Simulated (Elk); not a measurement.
# EuS: single point with PBEsol

**The experiment to reproduce.**

“Crystal-field mediated electronic transitions of EuS up to 35 GPa”, 2022, pmc:8786971 reports, for a powder of EuS at 300 K: band gap 1.72 eV (optical).

EuS:

```
Eu S
1.0
     0.00000    2.97850    2.97850
     2.97850    0.00000    2.97850
     2.97850    2.97850    0.00000
Eu S
1 1
Cartesian
  0.0000 0.0000 0.0000
  2.9785 2.9785 2.9785
```

```json
{
  "Program": "Elk 11.2.3 (patched build)",
  "Task": "single point",
  "Functional": "PBEsol",
  "Potentials or basis": "APW+lo converged",
  "rgkmax": "10",
  "k mesh": "8 × 8 × 8",
  "Occupations": "fermi-dirac, width 0.05 eV",
  "Spin": "collinear spin, ferromagnetic start",
  "Seed fields in the spheres": "[7.0, 0.0] a.u."
}
```

```
Band gap on the k mesh               : none (metal or under the smearing width)
Net moment                           : 6.99 μB per cell
Site moments                         : Eu +6.84; S -0.07 μB
Density of states at the Fermi level : 0.60 states/eV per cell
```

Levels at points of the mesh, in eV from the Fermi level:
Spin up:
```
           k point  band 13  band 14  band 15  band 16  band 17  band 18
(0.00, 0.00, 0.00)     0.02     0.02     0.02     0.89     1.20     1.20
(0.50, 0.00, 0.00)    -0.35    -0.32    -0.30     3.02     3.37     3.80
(0.50, 0.50, 0.00)    -0.37    -0.33    -0.13    -0.13     3.22     3.32
```
Spin down:
```csv
k point,band 6,band 7,band 8,band 9,band 10,band 11
"(0.00, 0.00, 0.00)",-2.43,-2.43,-2.43,1.46,1.98,1.98
"(0.50, 0.00, 0.00)",-4.99,-3.56,-3.56,2.85,3.93,3.93
"(0.50, 0.50, 0.00)",-3.59,-2.79,-2.79,-0.05,4.00,4.08
```

It took 97 s on 4 threads of Arm Neoverse V2, with other jobs on the host, peak memory 0.44 GiB.

A measured gap of EuS is 1.72 eV (optical; 300 K; powder; “Crystal-field mediated electronic transitions of EuS up to 35 GPa”, 2022, pmc:8786971); the calculated 0.00 eV misses it by -1.72 eV. So large a miss can be the level of theory's own, or it may mean another phase, state or a wrong row. Spin-orbit coupling on Eu is left out. The value is that of PBEsol on a finite k mesh, which can miss the band edges, without temperature or zero-point motion. Semilocal functionals fall short of measured gaps as a rule. The run's magnetic order (collinear spin, ferromagnetic start) needn't be the measured crystal's.

Caveat: no other magnetic states were tried; spin-orbit coupling is left out, which moves the levels of the heavy elements; a cell with one magnetic atom can't hold antiferromagnetic order, which such compounds often take; without U or exact exchange the f levels are misplaced, which can close gaps and shift moments and volumes. The state reached can hang on the start; a lower one may exist.
